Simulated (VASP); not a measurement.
Input of a VASP 6.6.1 run:

File INCAR:

```
PREC = Accurate
ENCUT = 520
EDIFF = 1E-6
ISMEAR = 0
SIGMA = 0.1
LREAL = F
LASPH = T
NELM = 120
ALGO = Normal
ISIF = 3
LWAVE = F
LCHARG = F
GGA = PE
IBRION = 2
NSW = 90
EDIFFG = -0.01
```

File KPOINTS:

```
regular mesh
0
Gamma
  15 15 15
```

POSCAR

```
AlRu
1.0
    2.9916000000      0.0000000000      0.0000000000
    0.0000000000      2.9916000000      0.0000000000
    0.0000000000      0.0000000000      2.9916000000
Al Ru
1 1
Direct
    0.0000000000      0.0000000000      0.0000000000
    0.5000000000      0.5000000000      0.5000000000
```

Potentials or basis: VASP PAW PBE potentials, release 64 (Al, Ru_pv).

Command:

```bash
$ cat potpaw_PBE.64/Al/POTCAR potpaw_PBE.64/Ru_pv/POTCAR > POTCAR
$ mpirun -np 1 vasp_std > vasp.out
```

**Question.** Predict the band gap on the k mesh.

**Answer.** None (metal or under the smearing width).

**Question.** Estimate the relaxed volume.

**Answer.** 13.55 Å³/atom.

Step by step:
```tsv
step	energy change (eV)	largest force (eV/Å)	pressure (GPa)	volume (Å³)
1	0.0000	0.0000	2.48	26.77
2	0.0031	0.0000	-3.56	27.59
3	-0.0024	0.0000	-0.02	27.09
```

PBE usually gives volumes a little too large and moduli too small. Zero-point motion and thermal expansion aren't in these numbers.

Cost: the PBE cell relaxation behind this (2 atoms in its input) took 27 s (wall time) on one MPI rank of Intel Xeon Platinum 8488C (Sapphire Rapids). The host was shared with other jobs, which can slow a run.
